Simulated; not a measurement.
**Structures of CaZn2Sb2: which is lowest?**

Plane-wave DFT with scalar-relativistic PAW potentials, cutoff 420 eV, Γ-centred meshes chosen by cell and gap, Gaussian smearing with energies taken to zero width. Every cell was relaxed (cell and atoms) in a run of its own, within the symmetry of its start. Functional: PBE.

Relaxed structures (starts from databases or built by putting these elements on another compound's sites):
A. I4/mmm, 5 atoms in the computed cell, a = 4.196 Å, c = 14.398 Å; sites (symmetry × multiplicity) Ca 4/mmm × 2, Zn -4m2 × 4, Sb 4mm × 4; start: built
B. P-3m1, 5 atoms in the computed cell, a = 4.488 Å, c = 7.481 Å; sites (symmetry × multiplicity) Ca -3m. × 1, Zn 3m. × 2, Sb 3m. × 2; start: database

Problem. Rank them by energy. Could pressure change the order?

Solution.
| structure | group | E − E(lowest) (meV/atom) | V (Å³/atom) | gap on mesh (eV) |
| --- | --- | --- | --- | --- |
| B | P-3m1 | 0.0 | 26.10 | 0.00 |
| A | I4/mmm | 122 | 25.35 | 0.00 |

B is lowest, 122 meV/atom under A. The two lowest differ in volume by under 3 %, too little for a first-order estimate of what pressure does to that pair (other pairs aren't weighed here); with rigid cells even 3 % in favour of the higher one would need about 25 GPa. Other structures may lie lower than all of these, and vibrations aren't counted.

Spin-orbit coupling is left out, which matters for the bands of heavy elements.

Of two timed runs behind this (PBE cell relaxation; inputs of 5 atoms), the shorter needed 3 min of wall time and the longer 13 min, on one thread of Arm Neoverse V1. Launch command: `dft run input.yaml --threads 1 --pin off --max-ram 2560MiB --backend cpu --events-out ev --progress --plain --runs-dir out`. The hosts were shared with other jobs. The program was a development build.
